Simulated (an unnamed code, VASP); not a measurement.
# Sn24O47 (V_O hop (2.6 A)) in two plane-wave programs, part 2 of 2

Aim: how closely do two programs agree when they are given the same cell, functional and k mesh? The cell is taken from a series of runs on this material, whose earlier steps may have relaxed, scaled, displaced or heated it; both programs get it as it stands.

VASP 6.6.1 and the unnamed code.

So far. Step 3 (VASP: single point, PBEsol): The run ends at a pressure of 1.21 GPa, with forces up to 0.055 eV/Å.

**5. The unnamed code: single point, r2SCAN**

Level of this step: the unnamed code beside VASP: Kohn-Sham DFT, plane waves, r2SCAN (unnamed code).

A single point takes one fixed geometry, so differences don't come from the geometry; what else differs is listed under the comparison.

The cell is taken from a series of runs on this material, whose earlier steps may have relaxed, scaled, displaced or heated it; both programs get it as it stands.

File input.yaml:

```yaml
crystal:
  lattice:
    - [9.53680188, 0.0, 0.0]
    - [0.0, 9.53680188, 0.0]
    - [0.0, 0.0, 9.63728464]
  atoms:
    - { symbol: Sn, position: [0.24859989, 0.25087135, 0.16641327] }
    - { symbol: Sn, position: [0.00536836, -0.0052223, 0.00017504] }
    - { symbol: O, position: [0.096524, 0.40460577, 0.1676308] }
    - { symbol: O, position: [0.40098699, 0.09638109, 0.16848881] }
    - { symbol: O, position: [0.15352398, 0.15197966, 0.00013756] }
    - { symbol: O, position: [0.34628443, 0.34785635, 0.00018802] }
    - { symbol: Sn, position: [0.24868746, 0.24994426, 0.50017204] }
    - { symbol: Sn, position: [-0.0046475, 0.00476893, 0.33153893] }
    - { symbol: O, position: [0.09354443, 0.40053654, 0.50016649] }
    - { symbol: O, position: [0.40042646, 0.0958214, 0.50018419] }
    - { symbol: O, position: [0.15288034, 0.15496229, 0.33318932] }
    - { symbol: O, position: [0.34651817, 0.35430999, 0.33612618] }
    - { symbol: Sn, position: [0.24862776, 0.25091013, 0.83390881] }
    - { symbol: Sn, position: [-0.00462325, 0.00479229, 0.66881253] }
    - { symbol: O, position: [0.0964832, 0.40458598, 0.83270644] }
    - { symbol: O, position: [0.40108146, 0.09651333, 0.83187197] }
    - { symbol: O, position: [0.15289971, 0.15498208, 0.66714004] }
    - { symbol: O, position: [0.34652345, 0.35442452, 0.66419623] }
    - { symbol: Sn, position: [0.25166769, 0.74845549, 0.16796382] }
    - { symbol: Sn, position: [-0.00065558, 0.50141359, 0.00016834] }
    - { symbol: O, position: [0.0988249, 0.90131043, 0.17120683] }
    - { symbol: O, position: [0.40531789, 0.59480228, 0.16946335] }
    - { symbol: O, position: [0.155903, 0.65193549, 0.00015736] }
    - { symbol: O, position: [0.34822533, 0.84422914, 0.00019106] }
    - { symbol: Sn, position: [0.23307139, 0.76707986, 0.50017506] }
    - { symbol: Sn, position: [-0.0007381, 0.49949236, 0.33399686] }
    - { symbol: O, position: [0.08806503, 0.9121179, 0.50017564] }
    - { symbol: O, position: [0.16195278, 0.64746833, 0.33940502] }
    - { symbol: O, position: [0.35275633, 0.83804566, 0.33941163] }
    - { symbol: Sn, position: [0.25169224, 0.74847854, 0.83238663] }
    - { symbol: Sn, position: [-0.00071264, 0.49952292, 0.66632393] }
    - { symbol: O, position: [0.09885137, 0.90133489, 0.82914316] }
    - { symbol: O, position: [0.40532248, 0.59480511, 0.83088309] }
    - { symbol: O, position: [0.16207541, 0.64741408, 0.66093923] }
    - { symbol: O, position: [0.35269821, 0.83817225, 0.66094196] }
    - { symbol: Sn, position: [0.75386745, 0.24628491, 0.16468055] }
    - { symbol: Sn, position: [0.49873436, 0.00080283, 0.00017656] }
    - { symbol: O, position: [0.60159009, 0.39858548, 0.15663437] }
    - { symbol: O, position: [0.90472546, 0.0953696, 0.16414754] }
    - { symbol: O, position: [0.65506289, 0.14963365, 0.00017083] }
    - { symbol: O, position: [0.85053135, 0.34506343, 0.00017222] }
    - { symbol: Sn, position: [0.74949118, 0.25065537, 0.50017217] }
    - { symbol: Sn, position: [0.50063026, 0.00085935, 0.33402011] }
    - { symbol: O, position: [0.58739293, 0.41277314, 0.50017257] }
    - { symbol: O, position: [0.9004727, 0.09965346, 0.50017577] }
    - { symbol: O, position: [0.64884641, 0.15986557, 0.33360242] }
    - { symbol: O, position: [0.84037913, 0.35118131, 0.33360426] }
    - { symbol: Sn, position: [0.75386032, 0.24627923, 0.83566308] }
    - { symbol: Sn, position: [0.5006553, 0.00088469, 0.66634798] }
    - { symbol: O, position: [0.60158064, 0.3985753, 0.84371459] }
    - { symbol: O, position: [0.9047602, 0.09540365, 0.83620229] }
    - { symbol: O, position: [0.64894818, 0.15978597, 0.66674021] }
    - { symbol: O, position: [0.8402974, 0.35128655, 0.6667405] }
    - { symbol: Sn, position: [0.74923752, 0.75151689, 0.16643961] }
    - { symbol: Sn, position: [0.49765661, 0.50249046, 0.00017388] }
    - { symbol: O, position: [0.59558015, 0.90368009, 0.1676388] }
    - { symbol: O, position: [0.9036143, 0.59904393, 0.1684713] }
    - { symbol: O, position: [0.65227313, 0.65388047, 0.00016011] }
    - { symbol: O, position: [0.8481861, 0.84660256, 0.00021106] }
    - { symbol: Sn, position: [0.75020224, 0.75145692, 0.50017312] }
    - { symbol: Sn, position: [0.51300141, 0.48707172, 0.31904041] }
    - { symbol: O, position: [0.59963057, 0.90662138, 0.50017832] }
    - { symbol: O, position: [0.90430763, 0.59970428, 0.50016019] }
    - { symbol: O, position: [0.64570535, 0.6536433, 0.33614672] }
    - { symbol: O, position: [0.84518653, 0.84722827, 0.33320838] }
    - { symbol: Sn, position: [0.7492756, 0.75154816, 0.8339341] }
    - { symbol: Sn, position: [0.5130774, 0.48714259, 0.68130748] }
    - { symbol: O, position: [0.59555971, 0.90364245, 0.83271431] }
    - { symbol: O, position: [0.90374907, 0.59914663, 0.83185791] }
    - { symbol: O, position: [0.64582632, 0.65363802, 0.66422291] }
    - { symbol: O, position: [0.84519876, 0.84725069, 0.66715619] }
total_charge: 2
basis:
  ecutwfc: 500
  xc_grid: 2
hamiltonian:
  xc: r2scan
kpoints:
  mp_grid: { grid: [1, 1, 1], shift: [0.25, 0.25, 0.25] }
scf:
  occupations: { method: fixed }
  max_iter: 120
output:
  forces: true
  eigenvalues: true
checkpoint:
  write: "../qp2.start.r2scan.run"
  compress: false
  write_wavefunctions: false
  write_every: 100000
```

Command:

```sh
dft run input.yaml --threads 4 --pin off --max-ram 14131MiB --backend cpu --events-out ev --progress --plain --runs-dir out
```

Numbers of over 12 decimals in the logs are rounded to 6 here.

The program printed:

```text
[...]
Crystal: 71 atoms, lattice volume = 876.517 Å³
Basis set: ecut = 500 eV, 22271 PW (Γ), exchange–correlation on 144×144×144 points (8 copies of the dense FFT grid, shifted against one another)
Bands: 379, of which v1, the nominal top of the filled ones, is band 308 counted from 1 (307 counted from 0)
Symmetry: 1 space group operations
[...]
k-points: 1
[...]
atom   8  Sn     0.00325862    -0.00172748     0.00011187
[...]
atom  68  O      0.02532461    -0.01966591    -0.00747467
  atom  69  O     -0.02686494     0.01609288    -0.00809803
  atom  70  O     -0.01838915    -0.05885004    -0.00677008
  atom  71  O      0.01096041     0.01711460    -0.00028996
  max |Σ_I F_I| component: 1.26e-2 eV/Å
--- Band table (eV) ---
  k-point 0: bands = [... 304 lower, 8.2028, 8.2153, 8.2221, 8.5132, 10.9059, 12.1104, 12.5486, 12.8356, ... 45 higher]
[key lines of the parts left out:]
SCF converged after 9 iterations
Free energy (F): -171679.493230 eV
Fermi energy:    8.513238 eV
```

The job ended after 42 s (4 threads of Arm Neoverse V1, shared host; peak memory 2.5 GiB).

**6. VASP: single point, r2SCAN**

The same cell, functional and mesh now go to VASP, with its own data sets.

File INCAR:

```
SYSTEM = Sn24O47
PREC = Accurate
ENCUT = 580
EDIFF = 1E-06
NELM = 120
ISMEAR = 0
SIGMA = 0.01
LREAL = Auto
ALGO = Normal
METAGGA = R2SCAN
LASPH = .TRUE.
NELECT = 616
NBANDS = 360
LORBIT = 11
LWAVE = .FALSE.
LCHARG = .FALSE.
ISIF = 2
ISYM = 0
GGA_COMPAT = .FALSE.
EFERMI = MIDGAP
LMIXTAU = .TRUE.
NCORE = 2
```

File POSCAR:

```
Sn24O47
1.0
    9.5368018790      0.0000000000      0.0000000000
    0.0000000000      9.5368018790      0.0000000000
    0.0000000000      0.0000000000      9.6372846376
Sn O
24 47
Direct
    0.2485993441      0.2508713472      0.1664132666
    0.0053688049      0.9947781469      0.0001736833
    0.2486887467      0.2499444840      0.5001731440
    0.9953535810      0.0047695674      0.3315368846
    0.2486289110      0.2509097848      0.8339082834
    0.9953773845      0.0047933708      0.6688104820
    0.2516680474      0.7484550998      0.1679622814
    0.9993442695      0.5014130877      0.0001695721
    0.2330692444      0.7670777075      0.5001736833
    0.9992620823      0.4994920043      0.3339981254
    0.2516918522      0.7484789046      0.8323850852
    0.9992874804      0.4995198047      0.6663255928
    0.7538675837      0.2462857737      0.1646824183
    0.4987338642      0.0008026824      0.0001777946
    0.7494913837      0.2506555682      0.5001736833
    0.5006271472      0.0008594714      0.3340217738
    0.7538611782      0.2462793682      0.8356649483
    0.5006549476      0.0008848696      0.6663492412
    0.7492371670      0.7515180409      0.1664390832
    0.4976565532      0.5024903988      0.0001736833
    0.7502024678      0.7514582052      0.5001742226
    0.5130028858      0.4870706340      0.3190401462
    0.7492756047      0.7515476078      0.8339341000
    0.5130763180      0.4871440660      0.6813072204
    0.0965142505      0.4045965058      0.1676319244
    0.4009936522      0.0963894892      0.1684891363
    0.1535341865      0.1519702540      0.0001369348
    0.3462754557      0.3478650868      0.0001876374
    0.0935350013      0.4005264611      0.5001677668
    0.4004345681      0.0958303606      0.5001856828
    0.1528883004      0.1549552398      0.3331902488
    0.3465135482      0.3543153121      0.3361253184
    0.0964750314      0.4045763933      0.8327075018
    0.4010922415      0.0965229938      0.8318740160
    0.1529091916      0.1549712516      0.6671395124
    0.3465135508      0.3544330646      0.6641984372
    0.0988184819      0.9013030088      0.1712055202
    0.4053298638      0.5948133779      0.1694638148
    0.1559104072      0.6519285598      0.0001568356
    0.3482183920      0.8442365446      0.0001905310
    0.0880470394      0.9120999126      0.5001736833
    0.1619637430      0.6474585360      0.3394052138
    0.3527446007      0.8380586042      0.3394098825
    0.0988439430      0.9013284700      0.8291418464
    0.4053335740      0.5948170881      0.8308835517
    0.1620883477      0.6474023511      0.6609374842
    0.3526884160      0.8381832089      0.6609421528
    0.6015808719      0.3985758989      0.1566335745
    0.9047343843      0.0953781742      0.1641463097
    0.6550732055      0.1496246270      0.0001729897
    0.8505223250      0.3450737463      0.0001743769
    0.5873833662      0.4127635858      0.5001736833
    0.9004830995      0.0996638524      0.5001736833
    0.6488534032      0.1598575633      0.3336046436
    0.8403700547      0.3511900428      0.3336057096
    0.6015710530      0.3985660799      0.8437137921
    0.9047687777      0.0954125676      0.8362010569
    0.6489569090      0.1597768971      0.6667416570
    0.8402893886      0.3512935487      0.6667427230
    0.5955705586      0.9036719205      0.1676398647
    0.9036239580      0.5990547104      0.1684733506
    0.6522818651      0.6538714962      0.0001597293
    0.8481766979      0.8466127654      0.0002104319
    0.5996204907      0.9066119505      0.5001795998
    0.9043165912      0.5997123838      0.5001616838
    0.6457138873      0.6536334011      0.3361489294
    0.8451757004      0.8472377603      0.3332078542
    0.5955504460      0.9036327014      0.8327154423
    0.9037574626      0.5991532997      0.8318582303
    0.6458316398      0.6536334037      0.6642220482
    0.8451917121      0.8472586515      0.6671571178
```

File KPOINTS:

```
Points of the shifted mesh
1
Reciprocal
 0.2500000000  0.2500000000  0.2500000000 1
```

The projector-augmented-wave data sets are Sn_d and O (PBE family, release 64).

Command:

```sh
mpirun -np 8 vasp_std
```

The program printed:

```text
[banner, memory and clock lines left out]
running    8 mpi-ranks, on    1 nodes
[...]
[... a notice as in an earlier step ...]

 LDA part: xc-table for (None), standard interpolation
 POSCAR, INCAR and KPOINTS ok, starting setup
[...]
entering main loop
       N       E                     dE             d eps       ncg     rms          rms(c)
DAV:   1     0.141418475827E+05    0.14142E+05   -0.25110E+05   728   0.296E+03
DAV:   2     0.263766993420E+04   -0.11504E+05   -0.11048E+05   720   0.940E+02
DAV:   3    -0.747621895458E+03   -0.33853E+04   -0.32132E+04   752   0.378E+02
DAV:   4    -0.121482998980E+04   -0.46721E+03   -0.45707E+03   832   0.147E+02
DAV:   5    -0.123913602687E+04   -0.24306E+02   -0.23926E+02   856   0.329E+01BRMIX: very serious problems
 the old and the new charge density differ
 old charge density:   618.00000 new  616.00000
    0.528E+01
DAV:   6    -0.110012696271E+04    0.13901E+03   -0.18232E+02  1048   0.693E+01    0.236E+01
DAV:   7    -0.102321634064E+04    0.76911E+02   -0.40142E+01  1024   0.222E+01    0.116E+01
DAV:   8    -0.108208922343E+04   -0.58873E+02   -0.14919E+01   968   0.160E+01    0.557E+00
DAV:   9    -0.101126577571E+04    0.70823E+02   -0.93008E+00   928   0.903E+00    0.263E+00
[...]
DAV:  21    -0.101948846345E+04   -0.15352E-04   -0.47382E-05   768   0.209E-02    0.654E-03
DAV:  22    -0.101948849015E+04   -0.26697E-04   -0.12982E-05   640   0.114E-02    0.424E-03
DAV:  23    -0.101948849063E+04   -0.48046E-06   -0.39691E-06   680   0.621E-03
   1 F= -.10194885E+04 E0= -.10194885E+04  d E =0.000000E+00
```

From OUTCAR (step 6):

```text
 POSITION                                       TOTAL-FORCE (eV/Angst)
 -----------------------------------------------------------------------------------
      2.37084      2.39251      1.60377        -0.016421     -0.017402     -0.017573
      0.05120      9.48700      0.00167        -0.036987      0.033589      0.000503
      2.37170      2.38367      4.82031        -0.027955     -0.015149      0.000386
      9.49249      0.04549      3.19512         0.000829     -0.000663      0.021848
      2.37112      2.39288      8.03661        -0.017756     -0.015258      0.013968
      9.49272      0.04571      6.44552        -0.001191     -0.002427     -0.018142
      2.40011      7.13787      1.61870         0.015659     -0.016244     -0.039215
      9.53055      4.78188      0.00163         0.000983     -0.026302     -0.001205
      2.22274      7.31547      4.82032        -0.039140      0.041365      0.001386
      9.52976      4.76356      3.21884         0.007228     -0.014553     -0.018276
      2.40034      7.13810      8.02193         0.015148     -0.017495      0.039648
      9.53001      4.76382      6.42157         0.008185     -0.016414      0.015648
      7.18949      2.34878      1.58709        -0.013084      0.012351     -0.034577
      4.75633      0.00766      0.00171         0.025886     -0.002527     -0.000532
[...]
-----------------------------------------------------------------------------------
    total drift:                                0.030519     -0.051702     -0.004717

  FREE ENERGIE OF THE ION-ELECTRON SYSTEM (eV)
  ---------------------------------------------------
  free  energy   TOTEN  =     -1019.4884906303 eV

  energy  without entropy=    -1019.4884906303  energy(sigma->0) =    -1019.48849063
```

The run ends at a pressure of -4.63 GPa, with forces up to 0.089 eV/Å.

**7. Differences**

What differs besides the data sets and the points named for the pairs above, as far as they apply: VASP keeps PBE cores, the unnamed code makes them for the functional; the cutoff is 500 eV in the unnamed code and 580 eV in VASP (PREC = Accurate, projectors in real space). Total energies have different zeros and are not compared.

The two programs side by side:

```
              quantity  unnamed  VASP  difference
gap on the k mesh (eV)   2.393  2.378      +0.015
```

Forces on 10 of the 71 atoms, those with the largest forces and the largest differences (eV/Å; atoms numbered as in POSCAR):

```
atom        unnamed x, y, z           VASP x, y, z
 Sn9   -0.058, 0.058, 0.000   -0.039, 0.041, 0.001
Sn22  0.011, -0.008, -0.080  -0.011, 0.015, -0.044
Sn24   0.009, -0.011, 0.079   -0.011, 0.012, 0.041
 O37  0.034, -0.033, -0.002   0.057, -0.056, 0.009
 O41   0.076, -0.077, 0.000   0.062, -0.063, 0.000
 O44   0.033, -0.034, 0.002  0.056, -0.056, -0.009
 O45   0.003, -0.001, 0.011   -0.039, 0.040, 0.007
 O48   -0.010, 0.010, 0.048   0.028, -0.027, 0.019
 O53   -0.044, 0.044, 0.000  -0.057, 0.057, -0.001
 O56  -0.010, 0.010, -0.049  0.028, -0.027, -0.018
```

The forces differ by 17 meV/Å r.m.s., which is 56.1 % of the r.m.s. force of 0.030 eV/Å (both taken over all components). A gap on the mesh is an upper bound, since the band edges may lie between its points. The cell carries a charge of +2 e against a uniform background, so its pressure also hangs on how the neutralising background is counted, and in a defect's cell a gap may be the spacing between its levels.

**8. Results**

| Item | Value |
| --- | --- |
| difference in gap on the k mesh (single point, PBEsol) | -0.0036 eV |
| r.m.s. force difference (single point, PBEsol) | 11 meV/Å |
| r.m.s. force difference (single point, r2SCAN) | 17 meV/Å |

In words: The r.m.s. force difference is 17 meV/Å (single point, r2SCAN), beyond the 12 meV/Å picked in this series as the mark of a large difference. What causes the difference of the single point, r2SCAN pair stays open here. Such differences can come from data sets, numerical settings and the points named under the comparisons, not from the functional's error against experiment.

[Lines on the potential files, build, host, timing and source positions are cut from VASP's logs without a mark.]

[Logs are printed without paths, hosts, clocks, repeated set-up lines and the standing remarks that a program may print on its own settings, such as how far it seeks lower states.]

[Hosts, paths, dates, database ids (printed as entryN), source tags and the programs' standing remarks are cut or masked in the printed files.]

[VASP runs that did not converge can be left out without a line of their own.]
